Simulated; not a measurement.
## What moves the gap on the k mesh of CaO?

```yaml
crystal:
  lattice:
    - [0.00000, 2.44900, 2.44900]
    - [2.44900, 0.00000, 2.44900]
    - [2.44900, 2.44900, 0.00000]
  atoms:
    - { symbol: Ca, position: [0.00000, 0.00000, 0.00000] }
    - { symbol: O, position: [0.50000, 0.50000, 0.50000] }
```

Atom numbers follow the list: Ca1, O2.

The cell comes from COD entry 9006719, which wasn't checked; take it as a given geometry. It was measured hot, at 1427 K.

Computed with an electronic-structure code, DFT, PBE, all-electron LAPW, scalar-relativistic.

Sampling and basis: a Γ-centred 11×11×11 k mesh, Fermi–Dirac smearing of 0.02 eV, basis error target 0.5 meV/atom, no spin polarisation.

Semilocal functionals give too small gaps.

In this reference run the gap on the k mesh is 3.69 eV. Each change below is made alone, on the same k mesh, with fractional coordinates held unless an atom is moved; x, y and z are the Cartesian axes.

Q: Order the changes by the shift of the gap on the k mesh, most negative first.
A. equal xy, yz and zx engineering shear strains of -3 %
B. functional lda
C. functional r2scan
D. no relativity
E. atom 1 (Ca) moved by (0.0000, 0.0000, 0.0800) Å

A: B (-0.16 eV), A (-0.11 eV), D (-0.04 eV), E (+0.02 eV), C (+0.55 eV).

Run times: 6 timed runs behind this (inputs of 2 atoms) took 6.4 to 24 s of wall time each (median 7.8 s), on one thread (processor not recorded). The program was a development build.
